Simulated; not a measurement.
## What moves the field gradients of K2SO4?

Cell of run 1: a Materials Project structure (computed, not necessarily an observed phase), taken as it stands.

Space group Cmcm (No. 63); a = 5.8858, b = 9.8769, c = 7.8667 Å.

```
site  Wyckoff  site symmetry       x       y       z
  K1       4c            m2m  0.5000  0.1904  0.7500
  K2       4a          2/m..  0.0000  0.0000  0.0000
   S       4c            m2m  0.5000  0.1521  0.2500
  O7       8g            ..m  0.2948  0.0644  0.2500
  O8       8f            m..  0.5000  0.2381  0.4031
```

One atom of each set is listed; the run and its k-mesh use a cell of 14 atoms with edges of 5.75, 5.75, 7.87 Å.

All runs are DFT with the program (plane waves and PAW, scalar-relativistic unless spin–orbit coupling is named, Γ-centred meshes, Fermi–Dirac smearing where given) in this cell.

Run 1: PBE, atoms as given; 420 eV, 4×4×3 k-points, smearing 0.02 eV.
Run 2: r2SCAN, atoms as given; 500 eV, 4×4×3 k-points, smearing 0.02 eV.
Run 3: PBE, atoms as given; 350 eV, 4×4×3 k-points, smearing 0.02 eV; this cutoff lies below the one recommended for these PAW files.

```json
{"run": "1", "K1 V_zz (η)": "1.31 (0.46)", "K2 V_zz (η)": "-0.31 (0.78)", "S V_zz (η)": "-0.50 (0.89)", "O7 V_zz (η)": "12.79 (0.08)", "O8 V_zz (η)": "12.63 (0.02)"}
{"run": "2", "K1 V_zz (η)": "?", "K2 V_zz (η)": "?", "S V_zz (η)": "?", "O7 V_zz (η)": "?", "O8 V_zz (η)": "?"}
{"run": "3", "K1 V_zz (η)": "1.30 (0.45)", "K2 V_zz (η)": "-0.31 (0.77)", "S V_zz (η)": "-0.50 (0.89)", "O7 V_zz (η)": "12.61 (0.08)", "O8 V_zz (η)": "12.46 (0.02)"}
```

V_zz in 10²¹ V/m².

**Question.** Estimate the row of run 2.

**Answer.** K1: 1.44 (0.46); K2: -0.33 (0.81); S: -0.51 (0.94); O7: 13.23 (0.07); O8: 13.03 (0.03). It lies nearest to run 1, from whose tensors on these sites it differs by 0.44 at most (largest principal value of the difference, on O7). Taken one at a time, the functional (r2SCAN with its higher cutoff) moves the tensors on these sites by up to 0.44 (largest principal value of the change, on O7), the cutoff by 0.18 (O7).

In runs 1, 2, 3 the atoms aren't at the calculated equilibrium (largest force 0.96, 0.25, 0.95 eV/Å).

Time and hardware: 3 timed runs behind this (inputs of 14 atoms) took 18 to 44 s of wall time each, on one thread of Arm Neoverse V1. Launch command: `dft run input.yaml --threads 1 --pin off --max-ram 2560MiB --backend cpu --events-out ev --progress --plain --runs-dir out`. The hosts were shared, so the times are rough. The program was a development build.
